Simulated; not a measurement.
## CaC₂: checking dH/dP = V

The calculation used an electronic-structure code, DFT PBE, scalar-relativistic, plane waves, PAW. (420 eV cutoff, 10×10×10 k-mesh, Gaussian smearing of 0.02 eV, no spin polarisation)

The relaxed crystal:

```xyz
3
Lattice="-1.8936 2.4435 2.6779 1.8936 -2.4435 2.6779 1.8936 2.4435 -2.6779" Properties=species:S:1:pos:R:3 pbc="T T T"
Ca    0.0000    0.0000    0.0000
C     1.8936    1.8150    0.0000
C     0.0000    0.6285    2.6779
```

Cell and atoms were relaxed at each target pressure within the start's symmetry (Immm), at zero temperature; other phases can be more stable under pressure. H = E + PV with P the target; E is the free energy at the smearing used, whose derivative the pressure is, per atom and counted from zero pressure.

| P (GPa) | V (Å³/atom) | E − E0 (meV) | H − H0 (meV) |
| --- | --- | --- | --- |
| 0 | 16.521 | 0.0 | 0.0 |
| 2 | 15.992 | 3.2 | 202.8 |
| 5 | 15.321 | 17.6 | 495.7 |
| 10 | 14.464 | 57.0 | 959.8 |
| 20 | 13.229 | 169.8 | 1821.1 |
| 40 | 11.671 | 453.0 | 3366.8 |

Task: Thermodynamics gives dH/dP = V along a relaxed path. Integrate V over P by the trapezoid rule and compare with the computed enthalpies.

Result: With 1 eV/Å³ = 160.22 GPa, each step adds the mean volume times ΔP / 160.22:
```tsv
P (GPa)	∫V dP (meV)	H − H0 (meV)	difference (meV)
2	202.9	202.8	0.1
5	496.1	495.7	0.4
10	960.9	959.8	1.1
20	1825.1	1821.1	4.0
40	3379.3	3366.8	12.4
```

V(P) curves upward, so the trapezoid rule runs high; integrating a smooth curve through the same points puts that excess at about 11.8 meV at 40 GPa, against the 12.4 meV found.

Task: At 40 GPa, how much of the enthalpy change is stored energy and how much is the PV term?

Result: E rises by 453 meV/atom and PV is 40 × 11.671 / 160.22 = 2914 meV/atom, so PV makes 87 % of ΔH. So between rival structures at high pressure a small difference in volume can outweigh the difference in energy: 1 % of this volume is worth 29.1 meV/atom at this pressure.

Task: What bulk modulus do the lowest pressures give?

Result: From the pressures that the runs reached, -1.97 GPa (17.143 Å³) and 1.98 GPa (15.992 Å³), B = −ΔP/Δln V = 3.95 / 0.0695 = 57 GPa, a mean over that range.

Task: The gap is 2.477 eV at -1.97 GPa and 2.278 eV at 1.98 GPa. What pressure coefficient and volume deformation potential follow?

Result: dE_g/dP = -50.3 meV/GPa, and a_V = dE_g/d ln V = −B dE_g/dP = 2.86 eV. A gap that closes or barely moves under pressure is usual where the conduction edge lies away from the zone centre, has d character, or where the bands broaden faster than they shift. If the edges move to other points of the zone within the range, this is a mean of two slopes. Gaps are Kohn–Sham gaps over the whole zone.

Run times: 14 of the runs behind this (inputs of 3 atoms) took 6.7 to 35 s of wall time each (median 15 s), on one thread (processor not recorded). Of these: PBE cell relaxation, 25 s. The program was a development build.
